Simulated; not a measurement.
The system is EuNiGe3.

```
CELL_PARAMETERS angstrom
-2.16576 2.16576 4.90648
2.16576 -2.16576 4.90648
2.16576 2.16576 -4.90648
ATOMIC_POSITIONS crystal
Eu 0.00163 0.00163 0.00000
Ge 0.58318 0.58318 0.00000
Ge 0.74737 0.24737 0.50000
Ge 0.24737 0.74737 0.50000
Ni 0.34594 0.34594 0.00000
```

The cell is a database's computed one.

Alike in all runs: program unnamed; functional PBE; potentials or basis built-in PAW; cutoff 420 eV (not typed: the program's choice for these potentials); k mesh 9 × 9 × 9; occupations fermi-dirac, width 0.05 eV.

The same cell was started in several ways:

```tsv
start	free energy over the lowest (meV/atom)	net moment (μB)	site or absolute moments (μB)	gap
collinear spin, ferromagnetic start of up to 7 μB	0.0	6.75	Eu +6.68; Ge -0.01; Ni -0.02	none (metal or under the smearing width)
no spin polarisation	1354.8	-	-	none (metal or under the smearing width)
collinear spin, antiferromagnetic start of up to 7 μB	0.0	6.75	Eu +6.68; Ge -0.01; Ni -0.02	none (metal or under the smearing width)
collinear spin, ferrimagnetic start of up to 7 μB	0.0	6.75	Eu +6.68; Ge -0.01; Ni -0.02	none (metal or under the smearing width)
collinear spin, random start of up to 5.52 μB	0.0	6.75	Eu +6.68; Ge -0.01; Ni -0.02	none (metal or under the smearing width)
```

Allowing spin polarisation gains 1355 meV/atom. A still lower state may exist.

Caveats: without U or exact exchange the f levels are misplaced, which can close gaps and shift moments and volumes; spin-orbit coupling is left out, which moves the levels of the heavy elements (some runs).

Time and hardware: 5 timed runs behind this (PBE single point; inputs of 5 atoms) took 41 s to 2.1 min of wall time each (median 99 s), on 2 threads of Arm Neoverse V1. Launch command: `dft run input.yaml --threads 2 --pin off --max-ram 5632MiB --backend cpu --events-out ev --progress --plain --runs-dir out`. The hosts were shared, so the times are rough. The program was a development build.
